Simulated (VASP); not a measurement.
AlAgS2:

```
CELL_PARAMETERS angstrom
3.54026 0.00000 0.00000
-1.77013 3.06596 0.00000
0.00000 0.00000 6.89818
ATOMIC_POSITIONS crystal
Ag 0.33333 0.66667 0.54322
S 0.66667 0.33333 0.80480
S 0.33333 0.66667 0.18870
Al 0.00000 0.00000 0.00829
```

The cell comes from a database or a generator and needn't be the stable form of this composition.

| Property | Result |
| --- | --- |
| Program | VASP 6.6.1 |
| Task | single point |
| Functional | PBE |
| Potentials or basis | VASP PAW PBE potentials, release 64 (Ag, S, Al) |
| Cutoff | 520 eV |
| k mesh | 9 × 9 × 4 |
| Occupations | fermi-dirac, width 0.05 eV |
| Spin | no spin polarisation |

On this cell: pressure -0.2 GPa; largest force 0.062 eV/Å; band gap on the k mesh 1.71 eV, indirect (least direct gap 1.77 eV).

The same run follows on a disturbed copy (atoms moved at random, drawn with an rms of 0.05 Å):

```
Ag S Al
1.0
     3.54026    0.00000    0.00000
    -1.77013    3.06596    0.00000
     0.00000    0.00000    6.89818
Ag S Al
1 2 1
Direct
  0.34962 0.68000 0.54595
  0.66033 0.32808 0.80939
  0.34094 0.65774 0.18911
  0.01528 0.00780 0.01191
```

Task: What does the disturbed cell give?

Result: The energy moves by +4.0 meV/atom; pressure 0.1 GPa; largest force 0.469 eV/Å; band gap on the k mesh 1.64 eV, indirect (least direct gap 1.67 eV).

Forces on the atoms (eV/Å):
```
Ag   0.018  0.004 -0.061
S    0.126  0.039 -0.184
S   -0.049  0.276  0.376
Al  -0.095 -0.319 -0.131
```

Stress tensor (GPa, compression positive):
```
-0.04 -0.07 -0.50
-0.07  0.55  0.36
-0.50  0.36 -0.09
```

Caveats: an odd mesh through Γ misses points on the zone boundary, where band edges often lie.

Cost: of two timed runs behind this (PBE single point; inputs of 4 atoms), the shorter needed 2.3 min of wall time and the longer 8.3 min, on one MPI rank of AMD EPYC 7R43 (Zen 3). Launch command: `mpirun -np 1 vasp_std > vasp.out`. The hosts were shared with other jobs.
